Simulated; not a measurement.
InGaN2 under changes of volume

One of the cells (13.889 Å³/atom); the others are scaled copies at fixed shape and fractional positions:

```
In Ga N
1.0
     3.39929    0.00000    0.00000
    -1.69964    2.94387    0.00000
     0.00000    0.00000    5.55161
In Ga N
1 1 2
Direct
  0.00000 0.00000 0.99840
  0.66667 0.33333 0.49536
  0.00000 0.00000 0.60222
  0.66667 0.33333 0.14562
```

The cell comes from a database or a generator and needn't be the stable form of this composition.

- Program: an electronic-structure code
- Functional: PBEsol
- Potentials or basis: built-in PAW
- Cutoff: 420 eV (not typed: the program's choice for these potentials)
- k mesh: 9 × 9 × 5
- Occupations: fermi-dirac, width 0.05 eV
- Spin: no spin polarisation

| volume (Å³/atom) | energy over the lowest point (meV/atom) | pressure (GPa) | gap on the mesh (eV) | largest force (eV/Å) |
| --- | --- | --- | --- | --- |
| 13.056 | 4.44 | 4.4 | 0.45 | 0.212 |
| 13.333 | 0.00 | 0.8 | 0.36 | 0.140 |
| 13.611 | 1.41 | -2.4 | 0.27 | 0.075 |
| 13.889 | 8.01 | -5.2 | 0.19 | 0.065 |
| 14.167 | 19.22 | -7.7 | 0.10 | 0.084 |
| 14.444 | 34.56 | -9.9 | none | 0.109 |
| 14.722 | ? | ? | ? | ? |

Question: What does the run at 14.722 Å³/atom give?

Answer: Energy over the lowest point 53.49 meV/atom; pressure -11.9 GPa; gap on the mesh none; largest force 0.156 eV/Å.

Worked out: A Birch-Murnaghan fit of order 3 (a polynomial in V^(-2/3)) to the other rows has its minimum at 13.40 Å³/atom with B0 = V·E''(V) = 158 GPa and B' = 4.5 at fixed shape and positions, which overstates the stiffness. It gives 53.61 meV/atom at 14.722 Å³/atom, against the run's 53.49, and -dE/dV = -12.0 GPa, against -11.9.

Energies are extrapolated to zero smearing.

Caveats: the PAW data sets come from PBE, with cores solved anew for the run's functional, which leaves a small shift of forces and pressure; odd divisions of the mesh miss points on the zone boundary, where band edges often lie, so the gap on the mesh can be too wide (some runs); spin-orbit coupling is left out, which moves the levels of the heavy elements (some runs).

A gap of «none» marks a metal or a gap under the smearing width.

Timing: 7 timed runs behind this (PBEsol single point; inputs of 4 atoms) took 5.7 to 8.6 s of wall time each (median 6.6 s), on one thread of Intel Xeon at 2.3 GHz. Launch command: `dft run input.yaml --threads 1 --pin off --max-ram 3584MiB --backend cpu --events-out ev --progress --plain --runs-dir out`. The hosts were shared with other jobs. The program was a development build.
